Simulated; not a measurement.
TlCrTe₂ (P-3m1); volume scaled by 0.76.

```xyz
4
Lattice="3.7506 0.0000 0.0000 -1.8753 3.2481 0.0000 0.0000 0.0000 7.2540" Properties=species:S:1:pos:R:3 pbc="T T T"
Cr    0.0000    0.0000    3.6270
Tl    0.0000    0.0000    0.0000
Te    1.8753    1.0827    4.9567
Te    0.0000    2.1654    2.2973
```

The reference geometry is a structure from the Materials Project; nothing is relaxed.

Functional, mesh and filling: PBE, 8×8×4 k mesh, Fermi–Dirac smearing of 0.1 eV. PAW means the program on its default frozen-core files. Site moments are integrated in spheres about the atoms. Start moments (μB): Cr1 3.

Iteration by iteration:

```csv
iteration,Harris–Foulkes energy less the last (meV),density residual (eV),M (μB),∫|m| (μB)
1,-1234.974,3.7e+00,2.5153,2.6909
2,-302.730,1.1e+00,2.6317,2.8732
3,-43.703,4.8e-01,2.6858,2.9706
4,-22.663,1.6e-01,2.6879,2.9906
5,7.807,2.9e-02,2.6829,2.9849
6,0.126,6.7e-03,2.6895,2.9984
7,0.021,1.1e-04,2.6924,3.0056
8,0.002,4.8e-05,2.6918,3.0052
9,0.000,4.9e-06,2.6917,3.0051
10,0.000,7.9e-08,2.6917,3.0050
11,0.000,1.1e-07,2.6917,3.0050
12,0.000,3.1e-08,2.6917,3.0050
```

Site moments (μB): Cr1 2.48, Tl2 -0.01, Te3 -0.03, Te4 -0.03. Cell moment 2.69 μB.

Under strong compression frozen cores are worth checking against an all-electron run. Spin–orbit coupling is left out although heavy atoms are present. None of this fixes the real material's magnetic order: only patterns that fit the cell were computed, at zero temperature, with a functional that can overstate moments.

Cost: the run behind this (4 atoms in its input) took 5.8 s (wall time) on 2 threads of AMD EPYC 9R14 (Zen 4), with a peak memory of 0.58 GiB. Launch command: `dft run input.yaml --threads 2 --pin off --max-ram 6144MiB --backend cpu --events-out ev --progress --plain --runs-dir out`. The host was shared with other jobs. The program was a development build.
